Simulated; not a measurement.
# Relaxing CsCl-type HfOs

**What was measured.** A cell as deposited of cubic HfOs (space group Pm-3m), temperature not stated, from the Crystallography Open Database (1959), has a = 3.239 Å and 16.99 Å³/atom.

Computed with an electronic-structure code (plane waves, PAW, 420 eV cutoff): PBE, scalar-relativistic, no spin polarisation, 10×10×10 k-mesh, Gaussian smearing of 0.05 eV; PAW files: the program's generated set soft_2.

The start was a prototype's sites filled with these elements; the Crystallography Open Database holds the compound in this structure.

The start, 1 % over the database's volume:

```
Hf Os
1.0
     3.24976    0.00000    0.00000
     0.00000    3.24976    0.00000
     0.00000    0.00000    3.24976
Hf Os
1 1
Direct
  0.00000 0.00000 0.00000
  0.50000 0.50000 0.50000
```

The runs in order:

| run | level | k-mesh | kind | V (Å³/atom) | P (GPa) | E − E(final) (meV/atom) | gap on the mesh (eV) |
| --- | --- | --- | --- | --- | --- | --- | --- |
| 1 | PBE | 10×10×10 | fixed cell | 17.16 | 2.0 | 0.9 | metal |
| 2 | PBE | 10×10×10 | fixed cell | 17.38 | -0.8 | 0.2 | metal |
| 3 | PBE | 10×10×10 | fixed cell | 17.32 | 0.0 | 0.0 | metal |

The cell is relaxed to zero pressure at this level.

The final structure (symmetry read at 0.01 Å). Symmetry: Pm-3m, No. 221, cubic system. The conventional cell has a = 3.260 Å, b = 3.260 Å, c = 3.260 Å, α = 90.00°, β = 90.00°, γ = 90.00°. Hf (site symmetry m-3m) is surrounded by 8 Os at 2.82 Å. Around Os (site symmetry m-3m) lie 8 Hf at 2.82 Å. (Neighbours are counted to 15 % beyond the shortest distance.)

At the final geometry the gap, band path included, is zero (metallic). The equation of state gives B0 = 216 GPa and B0′ = 3.7. Against the elements' standard states, run alike and uncorrected, the formation energy is -0.66 eV/atom. 

**Comparison.** The computed cell (3.260 Å, 17.32 Å³/atom) differs from the database's by +1.9 % in volume, about +0.6 % in length. PBE usually overestimates volumes by a few per cent. Spin–orbit coupling, left out, also moves the volume of such heavy elements' compounds.

These numbers lack spin–orbit coupling.

Run times: 11 of the runs behind this (PBE single point; inputs of 2 atoms) took 1.5 to 12 s of wall time each (median 1.6 s), on 2 threads (processor not recorded). The program was a development build.
